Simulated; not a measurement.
ScIn3 under pressure: fit and missing row

ScIn3, Pm-3m, a = 4.493 Å. The structure is a COD entry; whether it is the stable form wasn't checked. The program: r2SCAN, PAW, 500 eV, Γ-centred 10×10×10 mesh on 4 atoms, Gaussian smearing 0.10 eV; no spin polarisation. Cell and atoms are relaxed at each pressure, and no other structure is tried, so the rows at high pressure may lie past a change of phase.

| V (Å³/atom) | P (GPa) |
| --- | --- |
| 15.499 | 59.99 |
| ? | 30.00 |
| 19.297 | 14.98 |
| 20.521 | 8.00 |
| 21.737 | 2.98 |
| 22.669 | -0.03 |
| 23.869 | -3.01 |

Task: Take V0 = 22.669 Å³/atom, count pressures from its P0 = -0.03 GPa, fit the third-order Birch–Murnaghan form to the other rows, and predict the missing volume.

Result: With the Eulerian strain f = ½[(V0/V)^(2/3) − 1] and y = (P − P0)/[3f(1 + 2f)^(5/2)], the form is the line y = B0 + 1.5 B0 (B0′ − 4) f. Rows (f, y): 0.14425, 73.6; 0.05667, 67.5; 0.03431, 66.1; 0.01419, 65.9; -0.01690, 64.1. Means f = 0.04650, y = 67.440; Σ(Δf)² = 0.01487, ΣΔfΔy = 0.8806; the slope is their ratio. y = 64.69 + 59.22 f GPa, so B0 = 64.7 GPa and B0′ = 4 + 2 × (59.22)/(3 × 64.69) = 4.61. P = 30.00 GPa is met at f = 0.09306 (y = 70.20), so V = V0 (1 + 2f)^(−3/2) = 17.548 Å³/atom. The run gave 17.546 Å³/atom, so the fit is 0.002 Å³/atom too high, within the rms miss on the fitted rows (0.013 Å³/atom).

Cost: 7 of the runs behind this (inputs of 4 atoms) took 73 s to 1.7 min of wall time each (median 80 s), on one thread of Arm Neoverse V1 or Arm Neoverse V2. For example: r2SCAN cell relaxation, 80 s. Launch command: `dft run input.yaml --threads 1 --pin off --max-ram 2560MiB --backend cpu --events-out ev --progress --plain --runs-dir out`. The hosts were shared with other jobs. The program was a development build.
